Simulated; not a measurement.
## RbAu under changes of volume

One of the cells (34.410 Å³/atom); the others are scaled copies at fixed shape and fractional positions:

```
Au Rb
1.0
     4.09800    0.00000    0.00000
     0.00000    4.09800    0.00000
     0.00000    0.00000    4.09800
Au Rb
1 1
Cartesian
  0.0000 0.0000 0.0000
  2.0490 2.0490 2.0490
```

- Program: an electronic-structure code
- Functional: LDA
- Potentials or basis: all-electron LAPW, scalar-relativistic
- Cutoff: 131 eV (chosen from the basis error)
- Basis error allowed: 0.001 eV/atom
- k mesh: 7 × 7 × 7
- Occupations: fermi-dirac, width 0.05 eV
- Spin: no spin polarisation

```csv
volume (Å³/atom),energy over the lowest point (meV/atom),pressure (GPa),gap on the mesh (eV)
32.345,0.00,-1.6,1.00
33.034,7.37,-1.9,1.01
33.722,15.86,-2.1,1.02
34.410,25.31,-2.3,1.03
35.098,?,?,?
35.786,46.58,-2.6,1.06
36.475,58.19,-2.8,1.07
```

What does the run at 35.098 Å³/atom give?

Energy over the lowest point 35.59 meV/atom; pressure -2.5 GPa; gap on the mesh 1.04 eV.

Worked out: A Birch-Murnaghan fit of order 3 (a polynomial in V^(-2/3)) to the other rows has no minimum within the range. It gives 35.59 meV/atom at 35.098 Å³/atom, against the run's 35.59, and -dE/dV = -2.5 GPa, against -2.5. A straight line through the other rows of the gap, of slope 0.599 eV per unit of ln V, gives 1.05 eV, against the run's 1.04.

Energies are extrapolated to zero smearing.

Caveats: spin-orbit coupling is left out, which moves the levels of the heavy elements; an odd mesh through Γ misses points on the zone boundary, where band edges often lie.

Time and hardware: 6 timed runs behind this (LDA single point; inputs of 2 atoms) took 5.4 to 6.4 s of wall time each (median 5.7 s), on one thread of Arm Neoverse V1. Launch command: `dft run input.yaml --threads 1 --pin off --max-ram 3072MiB --backend cpu --events-out ev --progress --plain --runs-dir out`. The hosts were shared, so the times are rough. The program was a development build.
